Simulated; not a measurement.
Runs of the program on LiPb. Symmetry: R-3m, No. 166, trigonal system. Conventional cell: a = 4.987 Å, b = 4.987 Å, c = 6.188 Å, α = 90.00°, β = 90.00°, γ = 120.00°. Pb (site symmetry -3m) has 8 Li at 3.06 to 3.09 Å as nearest neighbours. Li (site symmetry -3m) has 8 Pb at 3.06 to 3.09 Å as nearest neighbours.

```tsv
task	level	cell	k mesh	cutoff (eV)	pressure (GPa)	relaxed volume (Å³/atom)
band structure	BLYP	as given	8 × 8 × 8	150	2.9	-
band structure	LDA	as given	8 × 8 × 8	150	-2.3	-
relaxation of cell and atoms	PBEsol	relaxed	6 × 6 × 6	-	0.0	(a)
relaxation of cell and atoms	BLYP+D3(BJ)	relaxed	8 × 8 × 8	-	0.0	(b)
band structure	PBEsol	as given	6 × 6 × 6	150	-1.1	-
```

Alike in all rows: potentials or basis all-electron LAPW, scalar-relativistic; no spin polarisation; smearing fermi-dirac 0.05 eV; basis error allowed 0.001 eV/atom.

Task: Estimate the missing entries.

Result: (a) 21.52; (b) 20.59.

Caveats: the k mesh is thin for a metal, which can move the energy by tens of meV per atom (some runs).

Not every run made on this cell is shown here.

Run times: 5 timed runs behind this (inputs of 2 atoms) took 6.9 to 34 s of wall time each (median 12 s), on one thread of Arm Neoverse V1 or Arm Neoverse V2. Of these: PBEsol band structure, 6.9 s; BLYP+D3(BJ) cell relaxation, 34 s. This isn't a like-for-like benchmark. The hosts were shared with other jobs. The program was a development build.
